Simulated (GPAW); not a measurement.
A run of GPAW 26.7.0 is set up as follows.

The input run.py:

```python
from ase import Atoms
from ase.dft.bandgap import bandgap
from ase.io import write
from ase.units import GPa
from gpaw import GPAW, PW

atoms = Atoms(['Sn', 'S'],
              cell=[[0.0, 3.265142, 3.265142],
                    [3.265142, 0.0, 3.265142],
                    [3.265142, 3.265142, 0.0]],
              scaled_positions=[[0.0, 0.0, 0.0],
                                [0.25, 0.25, 0.25]],
              pbc=True)

calc = GPAW(mode=PW(450),
            xc='LDA',
            kpts={'size': (6, 6, 6), 'gamma': True},
            occupations={'name': 'fermi-dirac', 'width': 0.05},
            nbands=19,
            maxiter=120,
            txt='gpaw.txt')
atoms.calc = calc
energy = atoms.get_potential_energy()
forces = atoms.get_forces()
stress = atoms.get_stress()
calc.write('gs.gpw')
write('result.traj', atoms)
print(f'Energy: {energy:.6f} eV')
print('Forces (eV/A):')
print(forces.round(4))
print('Stress (GPa):', (stress / GPa).round(3))
print('Fermi level:', round(calc.get_fermi_level(), 4), 'eV')
print(f'Gap: {bandgap(calc)[0]:.4f} eV, direct: {bandgap(calc, direct=True)[0]:.4f} eV')
```

Potentials or basis: the program's PAW data sets (release 1.2.1) made for this functional, pw.

Launch:

```sh
$ OMP_NUM_THREADS=1 python run.py
```

(1) Predict the pressure.

(2) What does it give for the band gap on the k mesh?

## Answers

(1) -3.8 GPa.

(2) 0.20 eV, indirect (least direct gap 0.64 eV).

Caveat: the cutoff is short for stress and forces, so pressures can be off by a GPa or more; spin-orbit coupling is left out, which moves the levels of the heavy elements.

Cost: a run of the LDA single point behind this (2 atoms in its input) took 7.3 s (wall time) on one thread of Intel Xeon Platinum 8488C (Sapphire Rapids). The host was shared, so the time is rough.
